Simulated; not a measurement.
# HfS2 (P-3m1): a series of runs

One crystal, HfS2, is run at these levels: LDA, PBE, PBEsol; tasks: Born charges and dielectric tensor, phonons.

All numbers are computed with an electronic-structure code; they aren't measurements. Logs are shortened: lines on timing, memory, paths and dates and some standing lists are left out, and cuts for length are marked.

**Measured values to compare with.**

From “Stress-Tuned Optical Transitions in Layered 1T-MX2 (M=Hf, Zr, Sn; X=S, Se) Crystals”, 2022, pmc:9565717, for a bulk crystal of HfS2: band gap 1.96 eV (indirect).

The results are compared with them further down.

**1. The structure**

The structure is trigonal, space group P-3m1 (No. 164). Conventional cell: a = 3.640 Å, b = 3.640 Å, c = 6.056 Å, α = 90.00°, β = 90.00°, γ = 120.00°. Hf (site symmetry -3m) has 6 S at 2.54 Å as nearest neighbours. S (site symmetry 3m) has 3 Hf at 2.54 Å as nearest neighbours.

The cell is a database's computed one.

**2. Born charges and dielectric tensor, LDA**

input.yaml

```yaml
crystal:
  lattice:
    - [3.63966418, 0.0, 0.0]
    - [-1.81983209, 3.1520416411, 0.0]
    - [0.0, 0.0, 6.05556247]
  atoms:
    - { symbol: Hf, position: [0.0, 0.0, 0.0] }
    - { symbol: S, position: [0.3333333333, 0.6666666667, 0.23604795] }
    - { symbol: S, position: [0.6666666667, 0.3333333333, 0.76395205] }
hamiltonian:
  xc: lda
  pseudopotentials: { kind: paw }
kpoints:
  mp_grid: { grid: [8, 8, 5] }
scf:
  occupations: { method: fixed }
output:
  eigenvalues: true
dielectric:
  method: response
```

Potentials or basis: built-in PAW.

Command:

```sh
$ dft run input.yaml --threads 2 --pin off --max-ram 5632MiB --backend cpu --events-out ev --progress --plain --runs-dir out
```

Log:

```text
Warning: RAYON_NUM_THREADS=2 ignored (pool sized by the plan → 2); use --threads N
Engine: dft, x86_64-unknown-linux-gnu
Pseudopotentials: kind: paw
Pseudopotential: Hf, paw, valence charge 26, recommended cutoff 420 eV (normal), Hf.paw
Pseudopotential: S, paw, valence charge 6, recommended cutoff 420 eV (normal), S.paw
Functional definition: SPW92
  exchange = slater_x
  correlation = pw_c
Crystal: 3 atoms, lattice volume = 69.472 Å³
Basis set: ecut = 420 eV, 1317 PW (Γ), exchange–correlation on 50×50×90 points (8 copies of the dense FFT grid, shifted against one another)
Bands: 23, of which v1, the nominal top of the filled ones, is band 19 counted from 1 (18 counted from 0)
Symmetry: 12 space group operations
k-points: 93 of 320 (irreducible under 2 space group operations, time reversal used)
Non-local potential: Hf, projectors of the file, l = 0: 3, l = 1: 2, l = 2: 2, l = 3: 3
Non-local potential: S, projectors of the file, l = 0: 2, l = 1: 2, l = 2: 2
PAW form: soft (Blöchl's): semilocal exchange-correlation on the pseudo side does not see the compensation charge
PAW frozen core: Hf, regenerated for the run's functional, and the local potential with it (the file was generated under x = pbe(κ = 0.804, μ = 0.2195149727645171), c = pbe(β = 0.06672455060314922))
PAW frozen core: S, regenerated for the run's functional, and the local potential with it (the file was generated under x = pbe(κ = 0.804, μ = 0.2195149727645171), c = pbe(β = 0.06672455060314922))
PAW one-centre angular grid: Hf, 590 points (default); XC on 64 Gauss nodes
PAW one-centre angular grid: S, 110 points (default); XC on 64 Gauss nodes
Initial density: superposition of atomic densities (neutral atoms: chi_scale 0, normalization atom), corrected by the library's trained network
Initial wavefunctions: pseudopotential atomic-orbital guess
Functional: x = slater, c = lda
SCF iter   1: F=—  HF=-17220.628052 eV  |F-HF|=—  |Δ(HF+E_count)|=         —  Δρ=7.25e-3  dr2=6.46e-2  ethr=1.77e-3  ⟨swp⟩=4.9  Hψ=8054  notcnv=0  defer=183
preconditioner: auto → Resta (q_TF=auto, 2.467 Å⁻¹)  ε∞=5.4  [insulator: Δε(μ)=0.924 eV  Ē_g=11.617 eV  n_scr=22 (ndim 8)  ℏωp=24.4 eV  f_vac=0.109  ε∞_Penn≈5.4]
SCF iter   2: F=—  HF=-17220.615175 eV  |F-HF|=—  |Δ(HF+E_count)|=   1.29e-2  Δρ=3.02e-3  dr2=4.18e-3  ethr=1.70e-4  ⟨swp⟩=2.7  Hψ=4002  notcnv=0  defer=183
SCF iter   3: F=—  HF=-17220.614092 eV  |F-HF|=—  |Δ(HF+E_count)|=   1.08e-3  Δρ=1.37e-3  dr2=9.94e-4  ethr=1.10e-5  ⟨swp⟩=2.0  Hψ=3705  notcnv=0  defer=186
SCF iter   4: F=—  HF=-17220.613804 eV  |F-HF|=—  |Δ(HF+E_count)|=   2.88e-4  Δρ=6.26e-4  dr2=2.59e-4  ethr=2.62e-6  ⟨swp⟩=2.0  Hψ=3689  notcnv=0  defer=186
SCF iter   5: F=—  HF=-17220.613788 eV  |F-HF|=—  |Δ(HF+E_count)|=   1.62e-5  Δρ=1.23e-4  dr2=2.01e-5  ethr=6.82e-7  ⟨swp⟩=2.0  Hψ=3552  notcnv=0  defer=5
SCF iter   6: F=—  HF=-17220.613789 eV  |F-HF|=—  |Δ(HF+E_count)|=   7.90e-7  Δρ=3.38e-5  dr2=9.48e-7  ethr=5.30e-8  ⟨swp⟩=2.5  Hψ=3282  notcnv=0
SCF iter   7: F=—  HF=-17220.613792 eV  |F-HF|=—  |Δ(HF+E_count)|=   2.68e-6  Δρ=8.02e-6  dr2=7.62e-8  ethr=2.49e-9  ⟨swp⟩=2.0  Hψ=3494  notcnv=0
SCF iter   8: F=—  HF=-17220.613792 eV  |F-HF|=—  |Δ(HF+E_count)|=   1.33e-8  Δρ=2.46e-6  dr2=4.99e-9  ethr=2.01e-10  ⟨swp⟩=2.0  Hψ=3530  notcnv=0
SCF iter   9: F=—  HF=-17220.613792 eV  |F-HF|=—  |Δ(HF+E_count)|=  8.51e-10  Δρ=6.36e-7  dr2=3.62e-10  ethr=1.31e-11  ⟨swp⟩=2.0  Hψ=3775  notcnv=0
SCF iter  10: F=-17220.613792 eV  HF=-17220.613792 eV  |F-HF|=0.00e0  |Δ(HF+E_count)|=  1.67e-10  Δρ=1.05e-7  dr2=1.50e-11  ethr=1.00e-12  ⟨swp⟩=3.2  Hψ=5584  notcnv=0
SCF 1 converged in 10 iterations: F = -17220.613792 eV  dr2 = 1.50e-11
NSCF: frozen V_eff on 5 k-points
DFPT response loops at Γ: preconditioner auto → Resta (q_TF=auto, 2.467 Å⁻¹)  ε∞=7.6 (no band partly filled); β = 1.00, the filter's whole step (`scf.mixing.beta` (0.50) is not read by the response loops at its default; to damp them type it under 1.00, their step now; it binds the ground state too); Broyden in place of MSR1
── the response to a field inside a basis, on 14×14×8 k-points: an SCF that follows is theirs, and a resumed run solves both again ──
Bands: 20, of which v1, the nominal top of the filled ones, is band 19 counted from 1 (18 counted from 0)
k-points: 420 of 1568 (irreducible under 4 space group operations)
Initial density: handed on by an earlier stage of this run
Initial wavefunctions: pseudopotential atomic-orbital guess (no wavefunctions were taken with the density)
Eigensolver: Dense (420 Hₖ)
SCF iter   1: F=—  HF=-17220.612188 eV  |F-HF|=—  |Δ(HF+E_count)|=         —  Δρ=1.71e-4  dr2=1.42e-5  ethr=1.00e-1
preconditioner: auto → Resta (q_TF=auto, 2.467 Å⁻¹)  ε∞=7.0  [insulator: Δε(μ)=1.061 eV  Ē_g=9.941 eV  n_scr=22 (ndim 8)  ℏωp=24.4 eV  f_vac=0.098  ε∞_Penn≈7.0]
SCF iter   2: F=—  HF=-17220.612185 eV  |F-HF|=—  |Δ(HF+E_count)|=   3.51e-6  Δρ=8.62e-5  dr2=2.27e-6  ethr=3.74e-8
SCF iter   3: F=—  HF=-17220.612184 eV  |F-HF|=—  |Δ(HF+E_count)|=   2.25e-7  Δρ=2.88e-5  dr2=2.09e-7  ethr=5.98e-9
SCF iter   4: F=-17220.612184 eV  HF=-17220.612184 eV  |F-HF|=2.68e-8  |Δ(HF+E_count)|=   4.38e-8  Δρ=9.79e-6  dr2=3.40e-8  ethr=5.50e-10
SCF 1 converged in 4 iterations: F = -17220.612184 eV  dr2 = 3.40e-8
DFPT response loops at Γ: preconditioner auto → Resta (q_TF=auto, 2.467 Å⁻¹)  ε∞=7.5 (no band partly filled); β = 1.00, the filter's whole step (`scf.mixing.beta` (0.50) is not read by the response loops at its default; to damp them type it under 1.00, their step now; it binds the ground state too); Broyden in place of MSR1
SCF converged after 10 iterations
Free energy (F): -17220.613792 eV
Harris-Foulkes:  -17220.613792 eV  (|F-HF|=0.00e0)
Internal energy: -17220.613792 eV  (E = F + TS)
E sigma→0 (E₀):  -17220.613792 eV
Fermi energy:    8.193184 eV
--- Per-component energies (eV) ---
  E_band       = -239.879850
  E_kinetic    = 634.784983
  E_local      = -8487.207436  (includes V_loc(G=0)·N_el)
  E_nonlocal   = -1173.506250
  E_hartree    = 3910.519613
  E_xc         = -489.248792
  E_vxc        = -441.000299  (∫ρ·V_xc dr)
  E_paw        = -7822.415116  (= ΣΔE_a)
  E_vpaw       = 1406.010121  (= ΣTr[D̂ρ^β])
  E_aug_tail   = 0.000002  (compensation charges beyond the density's cutoff)
  E_ewald      = -3796.304433
  E_core_change = 2.763638  (= ΣΔE_core)
  E_smearing   = -0.000000  (= −TS)
  E_closure    = -0.000000  (closes the sum)
  Σ components = -17220.613792   (vs F -17220.613792, Δ=0.00e0)
--- Band table (eV; the first three rows and the last of 93) ---
  k-point 0: bands = ["-53.7577", "-22.4504", "-22.3434", "-22.3434", "-4.8005", "-3.9208", "-3.7756", "-3.7543", "-3.7543", "-3.7466", "-3.7466", "-3.7339", "-2.9470", "3.5624", "5.3973", "5.3973", "8.1307", "8.1666", "8.1666", "10.0460", "10.0460", "10.7132", "13.3781"]
  k-point 1: bands = ["-53.7577", "-22.4505", "-22.3434", "-22.3434", "-4.7500", "-3.9325", "-3.7756", "-3.7543", "-3.7543", "-3.7466", "-3.7466", "-3.7339", "-3.0304", "3.8190", "5.4062", "5.4062", "7.5821", "8.1346", "8.1346", "10.0355", "10.0355", "10.8520", "13.7875"]
  k-point 2: bands = ["-53.7577", "-22.4506", "-22.3434", "-22.3434", "-4.6545", "-3.9611", "-3.7756", "-3.7543", "-3.7543", "-3.7466", "-3.7466", "-3.7339", "-3.1666", "4.3675", "5.4208", "5.4208", "6.6920", "8.0836", "8.0836", "10.0184", "10.0184", "10.9609", "13.9724"]
  k-point 92: bands = ["-53.7514", "-22.4993", "-22.4257", "-22.4120", "-3.8679", "-3.8255", "-3.7650", "-3.7586", "-3.7545", "-3.7518", "-3.7388", "-3.2668", "-3.1823", "4.0562", "4.4847", "5.4401", "5.9438", "6.2469", "6.9427", "10.6273", "10.9791", "12.0651", "13.4822"]
--- Dielectric response (ions clamped): 3 representative field directions + reference, inside a basis on a mesh of 1568 k-points (Σ response iterations 15) ---
  ε∞ (high-frequency dielectric tensor):
       10.580058    -0.000000     0.000000
        0.000000    10.580058    -0.000000
        0.000000    -0.000000     4.833616
  Born effective charges Z* (e; rows j = field, columns β = displacement):
    site 0:
         6.89659   -0.00000    0.00000
        -0.00000    6.89659    0.00000
         0.00000   -0.00000    1.73965
    site 1:
        -3.44830    0.00000   -0.00000
         0.00000   -3.44830   -0.00000
        -0.00000    0.00000   -0.86983
    site 2:
        -3.44830    0.00000   -0.00000
         0.00000   -3.44830   -0.00000
        -0.00000    0.00000   -0.86983
  Z* charge neutrality: 1.308e-3 e pre-enforcement
  solved inside a basis spanned on kpoints, on 14×14×8 k-points, its susceptibility summed on 16×16×8: ε∞ is read to err by 4.3e-2, Z* by 3.6e-2 e (field_mesh: kpoints solves on kpoints); Z* is corrected for what the basis lacks
```

It took 2.4 min on 2 threads of Intel Xeon at 2.70GHz, shared host; peak memory 1.8 GiB.

Results:

```yaml
Free_energy: -17220.6138 eV
Band_gap_on_the_k_mesh: 1.04 eV, indirect (least direct gap 1.76 eV)
Electronic_dielectric_tensor_diagonal: 10.58, 10.58, 4.83
Born_charges_mean_of_the_diagonal: Hf +5.18; S -2.59 e
```

Electronic dielectric tensor:
```
10.58  0.00  0.00
 0.00 10.58  0.00
 0.00  0.00  4.83
```

Born effective charge tensors (e):
atom 1, Hf
```
6.90 0.00 0.00
0.00 6.90 0.00
0.00 0.00 1.74
```
atom 2, S
```
-3.45  0.00  0.00
 0.00 -3.45  0.00
 0.00  0.00 -0.87
```
atom 3, S
```
-3.45  0.00  0.00
 0.00 -3.45  0.00
 0.00  0.00 -0.87
```

Caveat: odd divisions of the mesh miss points on the zone boundary, where band edges often lie, so the gap on the mesh can be too wide; spin-orbit coupling is left out, which moves the levels of the heavy elements.

[end of part 1 of 2]
